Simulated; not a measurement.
Ag3AuS2, one structure, two calculations

Cell: an entry of the Crystallography Open Database (COD), its atoms then relaxed with PBE in this cell.

Space group P4_132 (No. 213); a = 9.7200 Å.

```csv
site,Wyckoff,site symmetry,x,y,z
Ag,24e,1,0.3832,0.0007,0.2512
S25,8c,.3.,0.2672,0.2672,0.2672
S33,8c,.3.,0.9860,0.9860,0.9860
Au,8c,.3.,0.1267,0.1267,0.1267
```

One atom of each set is listed.

First run. The numbers come from a DFT calculation (PBE, plane waves and PAW, scalar-relativistic, 420 eV cutoff, Γ-centred 4×4×4 k-points, Fermi–Dirac smearing 0.05 eV).

```json
{"site": "Ag", "V_zz (10²¹ V/m²)": "-3.88", "η": "0.21"}
{"site": "S25", "V_zz (10²¹ V/m²)": "1.89", "η": "0.00"}
{"site": "S33", "V_zz (10²¹ V/m²)": "1.77", "η": "0.00"}
{"site": "Au", "V_zz (10²¹ V/m²)": "-33.6", "η": "0.00"}
```

Second run. The same atoms and settings, except that the cutoff is 350 eV.

Task: What does the second run give?

Result: 

```tsv
site	V_zz	η	change of V_zz
Ag	-3.88	0.21	0.00
S25	1.89	0.00	0.00
S33	1.78	0.00	+0.01
Au	-33.6	0.00	-0.07
```

The largest change of V_zz is on Au, by 0.07. In per cent, |V_zz| changes by 0 on Ag, 0 to +1 on S, 0 on Au (all sites that start above 0.5).

Spin–orbit coupling is left out, which by the program's warning shifts gradients at and beside heavy atoms such as Au by some per cent, and by up to a factor of two. With a gap of 0.23 eV under a smearing of 0.05 eV the band edges are partly filled, so small gradients can hang on the smearing and the k-mesh.

Time and hardware: of two timed runs behind this (inputs of 48 atoms), the shorter needed 2.2 min of wall time and the longer 16 min, on 4 threads of Intel Xeon at 2.7 GHz. Launch command: `dft run input.yaml --threads 4 --pin off --max-ram 8192MiB --backend cpu --events-out ev --progress --plain --runs-dir out`. The hosts were shared, so the times are rough. The program was a development build.
